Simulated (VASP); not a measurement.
A run of VASP 6.6.1 is set up as follows.

Contents of INCAR:

```
SYSTEM = CaSe
PREC = Accurate ; ENCUT = 520
EDIFF = 1E-6 ; ISMEAR = 0
SIGMA = 0.05 ; LREAL = .False.
LASPH = .True. ; NELM = 100
ALGO = Normal ; ISIF = 2
LWAVE = .False. ; LCHARG = .True.
GGA = PE ; LELF = .True.
LVHAR = .True. ; NBANDS = 15
```

KPOINTS

```
Automatic mesh
0
Gamma
  6 6 6
  0 0 0
```

The input POSCAR:

```
CaSe
1.0
   -0.0825000000      3.3000000000      3.3000000000
    3.3000000000     -0.0825000000      3.3000000000
    3.2175000000      3.2175000000      0.0000000000
Ca Se
1 1
Direct
    0.0000000000      0.0000000000      0.0000000000
    0.7500000000      0.7500000000      0.7500000000
```

Potentials or basis: VASP PAW PBE potentials, release 64 (Ca_sv, Se).

Run with:

```console
$ cat potpaw_PBE.64/Ca_sv/POTCAR potpaw_PBE.64/Se/POTCAR > POTCAR
$ mpirun -np 1 vasp_std > vasp.out
```

Problem. What does it give for the pressure?

Solution. 0.0 GPa.

Problem. Estimate the band gap on the k mesh.

Solution. 3.09 eV, indirect (least direct gap 3.18 eV).

Problem. What does it give for the largest force?

Solution. 0.259 eV/Å.

Stress tensor (GPa, compression positive):
```
0.03 1.29 0.00
1.29 0.03 0.00
0.00 0.00 0.03
```

A k mesh can miss the band edges.

The PBE single point behind this (2 atoms in its input) took 39 s (wall time) on one MPI rank of Intel Xeon Platinum 8259CL (Skylake/Cascade Lake). The host was shared with other jobs, which can slow a run.
